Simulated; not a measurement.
# LiPb: strain and displacement

```
CELL_PARAMETERS angstrom
3.52626 0.00000 0.00000
0.00000 3.52626 0.00000
0.00000 0.00000 3.52626
ATOMIC_POSITIONS crystal
Li 0.00000 0.00000 0.00000
Pb 0.50000 0.50000 0.50000
```

Atoms are numbered in the order listed.

The conventional cell has a = 3.526 Å, b = 3.526 Å, c = 3.526 Å, α = 90.00°, β = 90.00°, γ = 90.00°. Around Li (atom 1) lie 8 Pb at 3.05 Å. Pb (atom 2) has 8 Li at 3.05 Å as nearest neighbours.

Structure from Materials Project entry mp-2314 (possibly hypothetical), not relaxed further.

No spin–orbit coupling, which matters for the heavy atoms here.

Theory: DFT, r2SCAN, all-electron PAW with datasets made for the crystal, scalar-relativistic.

Sampling and basis: a Γ-centred 12×12×12 k mesh, Fermi–Dirac smearing of 0.05 eV, cutoff 260 eV (chosen by the program for this cell), no spin polarisation.

The unchanged cell is at 0.59 GPa.

In a metal, stresses and small energies carry noise from the k mesh.

x, y and z are the Cartesian axes of the cell as listed; fractional coordinates follow a strain, and an engineering shear is twice the off-diagonal strain component.

(1) One change gave: energy change under 1 meV/atom; stress change (xx, yy, zz, yz, xz, xy) -0.27, -0.27, 0.42, 0.00, 0.00, 0.00 GPa, compression positive. Which change was it?
A. z strained by -3 % at fixed volume
B. atom 2 (Pb) moved by (0.0849, 0.0849, 0.0000) Å
C. equal xy, yz and zx engineering shear strains of +1.5 %

## Answers

(1) A. For equal xy, yz and zx engineering shear strains of +1.5 %: energy change +1 meV/atom; stress change (xx, yy, zz, yz, xz, xy) 0.02, 0.02, 0.02, -0.30, -0.30, -0.30 GPa, compression positive. For atom 2 (Pb) moved by (0.0849, 0.0849, 0.0000) Å: energy change +6 meV/atom; stress change (xx, yy, zz, yz, xz, xy) 0.06, 0.06, 0.15, 0.00, 0.00, 0.15 GPa, compression positive; change of the force on Pb2 (-0.134, -0.134, 0.000) eV/Å.

Timing: 4 timed runs behind this (inputs of 2 atoms) needed 15 to 34 s of wall time each, on one thread of Arm Neoverse V2 (where recorded). Some hosts were shared, so the times are rough. The program was a development build.
